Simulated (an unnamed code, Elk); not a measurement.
Where the states of CdO lie

```
Cd O
1.0
     0.00000    2.36099    2.36099
     2.36099    0.00000    2.36099
     2.36099    2.36099    0.00000
Cd O
1 1
Direct
  0.00000 0.00000 0.00000
  0.50000 0.50000 0.50000
```

Structure from Materials Project entry mp-1132 (possibly hypothetical), not relaxed further.

All numbers below come from Elk 11.2.3 with local patches, DFT, PBE, all-electron APW+lo, Dirac cores, scalar-relativistic bands.

Numerical set-up: a Γ-centred 11×11×11 k mesh, Fermi–Dirac smearing of 0.0544 eV, R·Kmax = 8 on the mean sphere radius, lmax = 10, no spin polarisation; the unnamed code's LAPW agrees with Elk's plain run of this crystal in finding no gap (where the two part, Elk's levels and gaps are left out).

States per eV and cell, averaged over 0.4 eV, from -7.8 to 6.6 eV, with energies (bin centres) from the Fermi level; empty bins are left out. The partial columns, the largest 3 alone, are parts inside the muffin-tin spheres by angular momentum, or the part between the spheres (interstitial), summed over atoms of an element.

```tsv
E (eV)	total	Cd d	O p	interstitial
-7.7	0.65	0.47	0.05	0.11
-7.4	6.01	4.86	0.38	0.69
-7.0	7.21	6.10	0.37	0.67
-6.6	6.11	5.65	0.11	0.31
-6.2	5.63	5.34	0.04	0.19
-5.8	0.33	0.30	0.00	0.01
-4.3	0.16	0.03	0.06	0.05
-3.9	1.95	0.39	0.73	0.53
-3.5	2.39	0.43	0.90	0.66
-3.1	0.66	0.08	0.27	0.19
-2.7	0.88	0.08	0.46	0.24
-2.3	1.21	0.11	0.69	0.31
-2.0	1.59	0.15	0.95	0.37
-1.6	2.02	0.20	1.27	0.43
-1.2	1.84	0.21	1.18	0.37
-0.8	1.65	0.24	1.07	0.29
-0.4	1.09	0.17	0.72	0.18
0.0	0.13	0.02	0.09	0.02
0.4	0.02	0.00	0.00	0.01
0.7	0.03	0.00	0.01	0.01
1.1	0.04	0.00	0.01	0.01
1.5	0.06	0.00	0.02	0.02
1.9	0.09	0.00	0.03	0.03
2.3	0.11	0.00	0.04	0.04
2.7	0.15	0.00	0.05	0.05
3.1	0.19	0.00	0.07	0.06
3.4	0.25	0.00	0.09	0.08
3.8	0.41	0.01	0.12	0.14
4.2	0.67	0.01	0.16	0.23
4.6	0.74	0.01	0.16	0.26
5.0	0.72	0.01	0.16	0.25
5.4	0.73	0.01	0.18	0.24
5.8	0.69	0.01	0.18	0.19
6.1	0.25	0.00	0.07	0.06
6.5	0.11	0.00	0.03	0.04
```

Question: Which of the resolved shells contributes most within 0.3 eV of the Fermi level?

Answer: O p, with 63 % of all states there; Cd d follows with 15 %.

Question: Where is the centre of the filled Cd d states between -15 eV and the top of the filled states?

Answer: -6.40 eV from the Fermi level.

Wall-clock with 2 atoms in the input: unnamed code, 27 s, on one thread (processor not recorded). The unnamed code was a development build.
